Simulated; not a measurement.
# Mn3Si under changes of volume

One of the cells (11.709 Å³/atom); the others are scaled copies at fixed shape and fractional positions:

```
Mn Si
1.0
     0.00000    2.86100    2.86100
     2.86100    0.00000    2.86100
     2.86100    2.86100    0.00000
Mn Si
3 1
Cartesian
  4.2915 4.2915 4.2915
  1.4305 1.4305 1.4305
  2.8610 2.8610 2.8610
  0.0000 0.0000 0.0000
```

```yaml
Program: an electronic-structure code
Functional: r2SCAN
Potentials_or_basis: all-electron LAPW, scalar-relativistic
Cutoff: 282 eV (chosen from the basis error)
Basis_error_allowed: 0.002 eV/atom
k_mesh: 8 × 8 × 8
Occupations: fermi-dirac, width 0.05 eV
Spin: collinear spin, ferromagnetic start
Starting_moments: "[4.0, 4.0, 4.0, 0.0] μB"
```

| volume (Å³/atom) | energy over the lowest point (meV/atom) | pressure (GPa) | moment (μB per cell) |
| --- | --- | --- | --- |
| 11.007 | 94.79 | -3.7 | 3.00 |
| 11.241 | 0.00 | 0.2 | 1.00 |
| 11.475 | 2.74 | -3.7 | 1.00 |
| 11.709 | 7.37 | -4.7 | 1.00 |
| 11.943 | 15.98 | -6.8 | 1.00 |
| 12.177 | 27.38 | -8.5 | 1.00 |
| 12.412 | ? | ? | ? |

Task: What does the run at 12.412 Å³/atom give?

Result: Energy over the lowest point 41.19 meV/atom; pressure -9.9 GPa; moment 0.97 μB per cell.

The energies don't lie on one smooth curve, so no fit is given. The run at 11.007 Å³/atom lies farthest off; its moment of 3.00 μB against 0.97 to 1.00 μB shows that it ended in another magnetic state.

Energies are extrapolated to zero smearing.

Caveats: the starting moments weren't kept (some runs).

Timing: 7 timed runs behind this (r2SCAN single point; inputs of 4 atoms) took 66 s to 2.9 min of wall time each (median 2.4 min), on 4 threads of Intel Xeon Platinum 8488C (Sapphire Rapids). Launch command: `dft run input.yaml --threads 4 --pin off --max-ram 12288MiB --backend cpu --events-out ev --progress --plain --runs-dir out`. The hosts were shared with other jobs. The program was a development build.
